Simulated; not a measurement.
**LaMg (Pm-3m): PBEsol against LDA**

```xyz
2
Lattice="3.9091 0.0000 0.0000 0.0000 3.9091 0.0000 0.0000 0.0000 3.9091" Properties=species:S:1:pos:R:3 pbc="T T T"
La    1.9545    1.9545    1.9545
Mg    0.0000    0.0000    0.0000
```

This cell (29.87 Å³ an atom) was relaxed by PAW under PBEsol, and each functional gets its own cell relaxed so. Quantity: elastic moduli (Hill averages, relaxed ions; θ_D from sound speeds over directions).

Runs: (1) PBEsol, all-electron LAPW, scalar-relativistic; k mesh 10×10×10, strains of ±0.003, Fermi-Dirac smearing of 0.080 eV, basis error target 1 meV/atom. (2) LDA, all-electron LAPW, scalar-relativistic; k mesh 10×10×10, strains of ±0.005, Fermi-Dirac smearing of 0.050 eV, basis error target 1 meV/atom.

Under PBEsol: B = 36.4 GPa, G = 22.0 GPa, C11 = 48.5 GPa, C44 = 39.4 GPa, ν = 0.248, θ_D = 225 K.

Which way does LDA move the volume, and by how much?

a = 3.858 Å, 28.70 Å³ an atom: 3.9 % smaller.

What does LDA give for these quantities?

| quantity | PBEsol | LDA | change |
| --- | --- | --- | --- |
| B | 36.4 GPa | 39.6 GPa | +9 % |
| G | 22.0 GPa | 23.7 GPa | +7 % |
| C11 | 48.5 GPa | 52.5 GPa | +8 % |
| C44 | 39.4 GPa | 42.3 GPa | +7 % |
| ν | 0.248 | 0.251 | +1 % |
| θ_D | 225 K | 231 K | +3 % |

Known limits: responses of metals move with mesh and smearing.

Wall time of the runs with 2 atoms in the input: LDA elastic-constant run, 95 s; PBEsol elastic-constant run, 95 s. They ran on one thread of Arm Neoverse V2. Launch command: `dft run input.yaml --threads 1 --pin off --max-ram 2560MiB --backend cpu --events-out ev --progress --plain --runs-dir out`. The times give a sense of scale, and aren't a controlled comparison. The hosts were shared with other jobs. The program was a development build.
